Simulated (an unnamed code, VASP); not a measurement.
## One calculation of CuO, two programs

```
Cu O
1.0
     0.00000    2.15834    2.15834
     2.15834    0.00000    2.15834
     2.15834    2.15834    0.00000
Cu O
1 1
Direct
  0.00000 0.00000 0.00000
  0.50000 0.50000 0.50000
```

Alike in both runs: task single point; functional PBE; k mesh 18 × 18 × 18; occupations gaussian, width 0.1 eV; no spin polarisation.

```csv
,VASP,unnamed code
version,VASP 6.6.1,unnamed code
potentials or method,"VASP PAW PBE potentials, release 64 (Cu, O)","scalar-relativistic, plane waves, PAW"
plane-wave cutoff (eV),520,420
valence electrons in the cell,17,25
```

The unnamed code gave:

| Quantity | Value |
| --- | --- |
| gap on the k mesh at the Fermi level (eV) | none |
| pressure (GPa) | -7.9 |

Problem. Which values does VASP return?

Solution. gap on the k mesh at the Fermi level (eV): none; pressure (GPa): -7.8.

A gap of «none» marks a metal or a gap that the smearing closes. The functional is the same, so the differences come from potentials, cutoffs and numerics. The two sets of potentials don't hold the same shells in valence.

Caveats: an odd number of electrons without spin polarisation forces a metal; a magnetic or distorted state may lie lower; the run has no spin polarisation; semilocal functionals often make such compounds metallic where correlation or magnetic order opens a gap, which also shifts bond lengths.

Time and hardware:

- unnamed code: 8.3 s of wall time on 1 thread (processor not recorded), started by `dft run input.yaml --threads 1 --pin off --max-ram 2560MiB --backend cpu --events-out ev --progress --plain --runs-dir out`.

Each time is that of a single run on a shared host, so it is rough. A run may also have computed things that aren't shown. The unnamed code was a development build. These times show the scale of the cost.
